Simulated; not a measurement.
## Co: the effect of functional

Crystal: Co.

```
CELL_PARAMETERS angstrom
2.48692 0.00000 0.00000
-1.24346 2.15374 0.00000
0.00000 0.00000 8.14180
ATOMIC_POSITIONS crystal
Co 0.66667 0.33333 0.75000
Co 0.00000 0.00000 0.50000
Co 0.33333 0.66667 0.25000
Co 0.00000 0.00000 0.00000
```

The cell isn't the ideal one: volume scaled by 1.02.

Alike in all runs:

| Quantity | Value |
| --- | --- |
| Program | unnamed code |
| Task | single point |
| Potentials or basis | all-electron LAPW, scalar-relativistic |
| Cutoff | 286 eV (chosen from the basis error) |
| Basis error allowed | 0.002 eV/atom |
| k mesh | 12 × 12 × 4 |
| Occupations | fermi-dirac, width 0.05 eV |
| Spin | collinear spin, ferromagnetic start |
| Starting moments | [2.0, 2.0, 2.0, 2.0] μB |

Task: One run gave: pressure -9.8 GPa; moment 6.66 μB. Which functional did it use?
A. r2SCAN
B. PBEsol
C. LDA

Result: B.

```tsv
functional	pressure (GPa)	moment (μB)
LDA	-18.2	6.48
PBEsol	-9.8	6.66
r2SCAN	-4.4	7.09
```

Wall time of the runs with 4 atoms in the input: LDA single point, 22 s; PBEsol single point, 24 s; r2SCAN single point, 41 s. They ran on 4 threads of Intel Xeon Platinum 8375C (Ice Lake). The times give a sense of scale, and aren't a controlled comparison. The hosts were shared, and the program was a development build.
